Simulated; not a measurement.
**One relaxed cell of RbSrCO3F at several levels**

A database entry relaxed whole under r2SCAN at zero pressure (P-6m2, No. 187):

```
CELL_PARAMETERS angstrom
5.29168 0.00000 0.00000
-2.64584 4.58273 0.00000
0.00000 0.00000 4.79490
ATOMIC_POSITIONS crystal
Rb 0.33333 0.66667 0.00000
Sr 0.66667 0.33333 0.50000
C 0.00000 0.00000 0.50000
O 0.14063 0.28126 0.50000
O 0.14063 0.85937 0.50000
O 0.71874 0.85937 0.50000
F 0.66667 0.33333 0.00000
```

Its volume is 16.61 Å³ an atom, -0.2 % against the entry's 16.65, a measured cell (2011, 293 K).

Single points on this cell with plane-wave PAW DFT (r2SCAN 500 eV, hybrids 420 eV; fermi-dirac occupations of width 0.020 eV; no moments): r2SCAN on a 6×6×6 Γ-centred mesh; HSE06 on a 6×6×4 Γ-centred mesh; PBE0 on a 6×6×4 Γ-centred mesh.

Task: What does each level give for gap and charges?

Result: The runs give:

```csv
level,"gap (eV), or kind",pressure (GPa),Bader charge of Rb (e),Bader charge of Sr (e),Bader charge of C (e),Bader charge of O (e),Bader charge of F (e)
r2SCAN,4.77,0.0,+0.89,+1.68,+2.31,-1.34,-0.87
HSE06,5.96,-0.2,+0.90,+1.69,+2.32,-1.34,-0.87
PBE0,6.72,-0.2,+0.90,+1.69,+2.32,-1.34,-0.87
```

Under r2SCAN the gap is 4.77 eV, over mesh and band path. HSE06 moves it by +1.19 eV and PBE0 by +1.95 eV; PBE0 keeps its exact exchange at long range, which widens the gap over HSE06's by 0.76 eV on their common mesh.

Caveats: the relaxation kept the start's symmetry; HSE06 is read on its mesh and at the zone's corners, PBE0 on its mesh alone; hybrid pressures are good to a few tenths of a GPa; pressure is positive in compression.

Timing: 4 timed runs behind this (inputs of 7 atoms) took 17 s to 2.3 min of wall time each, on 2 threads of AMD EPYC 9R45 (Zen 5). Launch command: `dft run input.yaml --threads 2 --pin off --max-ram 5632MiB --backend cpu --events-out ev --progress --plain --runs-dir out`. The hosts were shared, and the program was a development build.
